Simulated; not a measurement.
**Zr2Ni (I4/mcm): electronic heat capacity and spin susceptibility from the density of states**

Level of theory: DFT PBEsol, scalar-relativistic, plane waves, PAW.

Settings: cutoff 420 eV, Γ-centred mesh 10×10×10 on the computed 6-atom cell, Gaussian smearing of 0.10 eV; no spin polarisation.

Relaxed cell: I4/mcm, a = 6.421 Å, b = 6.421 Å, c = 5.147 Å, α = 90.00°, β = 90.00°, γ = 90.00°, 6 atoms in the primitive cell. Whether it is the stable form of this composition wasn't checked.

The density of states at the Fermi level is 8.028 states/eV in the cell of 6 atoms (2 formula units; both spins, tetrahedra on a 15×15×15 mesh). Averaged over bins of 0.1 eV the density runs from 4.6 to 7.6 states/eV within 0.2 eV of the Fermi level, so the figure hangs on the exact place of that level.

**Question.** What Sommerfeld coefficient and Pauli susceptibility does this give?

**Answer.** Per formula unit N(E_F) = 4.014 states/eV. γ = (π²/3) k_B² N(E_F) N_A = 2.357 mJ/(mol K²) per state/eV, so γ = 9.5 mJ/(mol K²), a mole of formula units. χ_P = μ_B² N(E_F) N_A = 3.23×10⁻⁵ emu/mol per state/eV gives 13.0×10⁻⁵ emu/mol. This is the bare band result: a measured γ of the same phase is as a rule larger by a factor 1 + λ from phonons and spin fluctuations, the spin part of χ is larger by the Stoner factor, and a measured χ also holds orbital and core terms. N(E_F) at one energy is sensitive to the mesh where the density of states has sharp peaks.

A ferromagnetic start lost its moments in a first run, so spin was left out; other magnetic orders weren't tried.

A run of the PBEsol single point behind this (6 atoms in its input) took 4.9 min of wall time on one thread of Arm Neoverse N1, with a peak memory of 1.1 GiB. Launch command: `dft run input.yaml --threads 1 --pin off --max-ram 2560MiB --backend cpu --events-out ev --progress --plain --runs-dir out`. The host was shared, and the program was a development build.
